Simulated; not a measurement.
# Calculated ⁷⁹Br nuclear quadrupole resonance for SbBr₃

Cell: a computed structure from the Materials Project (it need not be an observed phase), atoms as given.

Space group Pnma (No. 62); a = 8.4863, b = 9.9437, c = 6.8743 Å.

```csv
site,Wyckoff,site symmetry,x,y,z
Sb,4c,.m.,0.4938,0.2500,0.4791
Br5,8d,1,0.3201,0.9340,0.6395
Br6,4c,.m.,0.0769,0.2500,0.6671
```

One atom of each set is listed.

Computed with an electronic-structure code: DFT, r2SCAN, plane waves and PAW, scalar-relativistic, 500 eV cutoff, Γ-centred 4×3×4 k-points, Fermi–Dirac smearing 0.02 eV.

⁷⁹Br: I = 3/2, Q = 308.7 mb (year-2017 value). Static lattice, zero field.

Question: At which frequencies do the ⁷⁹Br NQR lines lie?

Answer: For I = 3/2 there is one line, ν = (|C_Q|/2)(1 + η²/3)^½.

```csv
site,atoms,V_zz (10²¹ V/m²),C_Q (MHz),η,line frequencies (MHz)
Br5,8,44.9,335,0.14,168.0
Br6,4,47.2,353,0.04,176.3
```

Question: And for ⁸¹Br (I = 3/2, Q = 257.9 mb) on Br6?

Answer: C_Q scales with Q to 294 MHz, with lines at 147.3 MHz.

At Br5 and Br6 V_zz points along its bond to Sb (within 1°) in each case.

Without spin–orbit coupling (the program notes it for Sb) the gradients can shift by some per cent, and by up to a factor of two, as the program warns.

Time and hardware: the run behind this (16 atoms in its input) took 3 min of wall time on one thread of Arm Neoverse V1. The command was `dft run input.yaml --threads 1 --pin off --max-ram 2560MiB --backend cpu --events-out ev --progress --plain --runs-dir out`. The host was shared with other jobs. The program was a development build.
